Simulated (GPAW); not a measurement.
# MnPt in GPAW: convergence with convergence criteria

Input of the first run (convergence criteria density=0.001 energy=0.01 eigenstates=0.0001); the others differ in this setting and in those tied to it:

The input run.py:

```python
from ase.dft.bandgap import bandgap
from ase.io import read, write
from ase.units import GPa
from gpaw import GPAW, PW

atoms = read('MnPt.xyz')
atoms.set_initial_magnetic_moments([0.0, 4.0])

calc = GPAW(mode=PW(600),
            xc='RPBE',
            kpts={'size': (6, 6, 5), 'gamma': True},
            occupations={'name': 'fermi-dirac', 'width': 0.05},
            nbands=29,
            convergence={'density': 0.001, 'energy': 0.01, 'eigenstates': 0.0001},
            maxiter=100,
            txt='gpaw.txt')
atoms.calc = calc
energy = atoms.get_potential_energy()
forces = atoms.get_forces()
stress = atoms.get_stress()
calc.write('gs.gpw')
write('result.traj', atoms)
print(f'Energy: {energy:.6f} eV')
print('Forces (eV/A):')
print(forces.round(4))
print('Stress (GPa):', (stress / GPa).round(3))
print('Moments:', calc.get_magnetic_moments().round(3))
print('Fermi level:', round(calc.get_fermi_level(), 4), 'eV')
print(f'Gap: {bandgap(calc)[0]:.4f} eV, direct: {bandgap(calc, direct=True)[0]:.4f} eV')
```

MnPt.xyz

```xyz
2
Lattice="2.8300000000 0.0000000000 0.0000000000 0.0000000000 2.8300000000 0.0000000000 0.0000000000 0.0000000000 3.6600000000" Properties=species:S:1:pos:R:3 pbc="T T T"
Pt     1.4150000000      1.4150000000      1.8300000000
Mn     0.0000000000      0.0000000000      0.0000000000
```

Potentials or basis: the program's PAW data sets (release 1.2.1) made for this functional, pw.

The run is started by

```console
$ OMP_NUM_THREADS=1 python run.py
```

Hardware: 1 thread of Arm Neoverse V2, on a shared host.

| convergence criteria | energy less the tightest run, at zero smearing (meV/atom) | pressure (GPa) | SCF cycles | CPU time (s) | peak memory (GiB) |
| --- | --- | --- | --- | --- | --- |
| density=0.001 energy=0.01 eigenstates=0.0001 | 0.00 | 8.71 | 9 | 22 | 0.17 |
| default | 0.00 | 8.65 | 11 | 28 | 0.17 |
| density=1e-05 energy=1e-05 | 0.00 | 8.64 | 13 | 30 | 0.17 |
| density=1e-05 forces=0.0001 | 0.00 | 8.64 | 14 | 31 | 0.17 |
| density=1e-06 energy=1e-06 eigenstates=1e-10 | 0.00 | 8.64 | 15 | 35 | 0.17 |

Against the tightest run, the energy stays within 1 meV/atom from density=0.001 energy=0.01 eigenstates=0.0001 on; the pressure stays within 0.1 GPa from density=0.001 energy=0.01 eigenstates=0.0001 on. The tightest run that finished is the yardstick and may itself not be fully converged.

Caveat, for the tightest run too: the k mesh is coarse (spacing up to 0.37 Å⁻¹), so the values aren't converged. The run has no spin-orbit coupling, so splittings on Pt are missing.
